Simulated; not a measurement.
Input for the program (plane-wave DFT), GaIr:

```yaml
crystal:
  lattice:
    - [3.004, 0.0, 0.0]
    - [0.0, 3.004, 0.0]
    - [0.0, 0.0, 3.004]
  atoms:
    - { symbol: Ga, position: [0.0, 0.0, 0.0] }
    - { symbol: Ir, position: [0.5, 0.5, 0.5] }
basis:
  ecutwfc: 420
kpoints:
  mp_grid: { grid: [4, 4, 4], shift: [0, 0, 0.5] }
hamiltonian:
  xc: pbesol
  hubbard: { sites: [{ species: Ga, l: d, u_eff: 2.6 }] }
scf:
  occupations: { method: gaussian, width: 0.1 }
output:
  forces: true
  stress: true
  eigenvalues: true
```

Command:

```bash
dft run input.yaml --threads 1 --pin off --max-ram 1331MiB --backend cpu --events-out ev --progress --plain --runs-dir out
```

Output, shortened (HF is the Harris–Foulkes energy, dr2 the density residual in eV):

```text
Warning: crystal.symmetry: narrowed to the stabiliser of the k-point mesh — unitary ops 48 → 16; excluded 32 operations that carry a point of the 4×4×4 mesh (shift [0, 0, 0.5]) off the mesh (the run samples exactly the mesh kpoints.mp_grid names, as under crystal.symmetry.detect: false, and its converged state has the mesh's symmetry, not the crystal's …
Ga: projections on atomic orbitals take those of the free atom [Ar] 3d10 4s2 4p1, of charge +0.00 (hamiltonian.pseudopotentials.projection_atoms); the dataset's partial waves leave at most 1.1e-6 of an orbital's norm unspanned inside its sphere
Ir: projections on atomic orbitals take those of the free atom [Kr 4d10 4f14] 5s2 5p6 5d7 6s2, of charge +0.00 (hamiltonian.pseudopotentials.projection_atoms); the dataset's partial waves leave at most 8.4e-5 of an orbital's norm unspanned inside its sphere
Pseudopotential: Ga, paw, valence charge 13, recommended cutoff 420 eV (normal)
Pseudopotential: Ir, paw, valence charge 17, recommended cutoff 420 eV (normal)
Crystal: 2 atoms, lattice volume = 27.108 Å³
Basis set: ecut = 420 eV, 515 PW (Γ), exchange–correlation on 48×48×48 points (8 copies of the dense FFT grid, shifted against one another)
Bands: 19, of which v1, the nominal top of the filled ones, is band 15 counted from 1 (14 counted from 0)
Symmetry: 16 space group operations
k-points: 12 of 64
PAW frozen core: Ga, regenerated for the run's functional, and the local potential with it (the file was generated under x = pbe(κ = 0.804, μ = 0.2195), c = pbe(β = 0.0667))
PAW frozen core: Ir, regenerated for the run's functional, and the local potential with it (the file was generated under x = pbe(κ = 0.804, μ = 0.2195), c = pbe(β = 0.0667))
Initial density: superposition of atomic densities
SCF iter   1: HF=-15543.087583 eV  Δρ=5.84e-2  dr2=4.48e-1
SCF iter   2: HF=-15542.977546 eV  Δρ=2.59e-2  dr2=6.90e-2
SCF iter   3: HF=-15542.967934 eV  Δρ=1.60e-2  dr2=7.69e-2
SCF iter   4: HF=-15542.950454 eV  Δρ=1.89e-3  dr2=4.23e-4
SCF iter   5: HF=-15542.950698 eV  Δρ=7.26e-4  dr2=8.82e-5
SCF iter   6: HF=-15542.950696 eV  Δρ=1.10e-4  dr2=1.78e-6
SCF iter   7: HF=-15542.950696 eV  Δρ=3.29e-5  dr2=1.22e-7
SCF iter   8: F=-15542.950696 eV  HF=-15542.950696 eV  Δρ=5.34e-6  dr2=6.09e-9
SCF 1 converged in 8 iterations: F = -15542.950696 eV  dr2 = 6.09e-9
SCF converged after 8 iterations
Free energy (F): -15542.950696 eV
E sigma→0 (E₀):  -15542.944857 eV
Entropy (-TS):   -0.011678 eV (-5.839 meV/atom)
Fermi energy:    21.029742 eV
--- Forces (eV/Å), atoms counted from 1 ---
  atom   1  Ga    -0.00000000    -0.00000000     0.00000000
  atom   2  Ir     0.00000000     0.00000000     0.00000000
--- Stress (GPa, compression-positive) ---
        3.425808       0.000000       0.000000
        0.000000       3.425808       0.000000
        0.000000       0.000000       8.373144
  P = ⅓ Tr σ = 5.0749 GPa (50.749 kbar)
```

Settings here are deliberately varied, not converged. Under a U the state reached may not be the lowest.

Cost: 3 of the runs behind this took 2.6 to 6 s of wall time each, on 1 to 4 threads (processor not recorded). For example: PBE single point, 3.2 s on one thread; PBEsol+U single point, 6 s on one thread. The times give a sense of scale, and aren't a controlled comparison. The program was a development build.
